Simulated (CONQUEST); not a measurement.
# HfN under changes of volume

One of the cells (11.712 Å³/atom); the others are scaled copies at fixed shape and fractional positions:

```
CELL_PARAMETERS angstrom
3.21160 0.00000 0.00000
0.00000 3.21160 0.00000
0.00000 0.00000 4.54188
ATOMIC_POSITIONS crystal
Hf 0.00000 0.00000 0.00000
Hf 0.50000 0.50000 0.50000
N 0.00000 0.00000 0.50000
N 0.50000 0.50000 0.00000
```

```yaml
Program: CONQUEST 1.3
Functional: PBE
Potentials_or_basis: PseudoDojo NC PBE, DZ, grid of 36 × 36 × 48 points
k_mesh: 8 × 8 × 6
Occupations: fermi-dirac, width 0.05 eV
Spin: no spin polarisation
```

```tsv
volume (Å³/atom)	energy over the lowest point (meV/atom)	pressure (GPa)
10.793	78.30	28.8
11.023	42.39	21.3
11.252	?	?
11.712	0.00	0.7
11.941	2.53	-4.3
12.171	12.48	-9.5
```

Question: What does the run at 11.252 Å³/atom give?

Answer: Energy over the lowest point 18.08 meV/atom; pressure 12.9 GPa.

Worked out: A Birch-Murnaghan fit of order 3 (a polynomial in V^(-2/3)) to the other rows has its minimum at 11.74 Å³/atom with B0 = V·E''(V) = 272 GPa and B' = 6.1. It gives 18.49 meV/atom at 11.252 Å³/atom, against the run's 18.08, and -dE/dV = 13.0 GPa, against 12.9.

Energies are extrapolated to zero smearing.

Caveats: the atomic basis is small; the basis of atomic orbitals isn't converged, which shifts pressures, moduli and gaps; the run breaks the cell's symmetry a little.

Cost: 6 timed runs behind this (PBE equation of state) needed 53 to 58 s of wall time each (median 56 s), on one thread of AMD EPYC 9R45 (Zen 5). Launch command: `OMP_NUM_THREADS=1 Conquest`. The hosts were shared with other jobs.
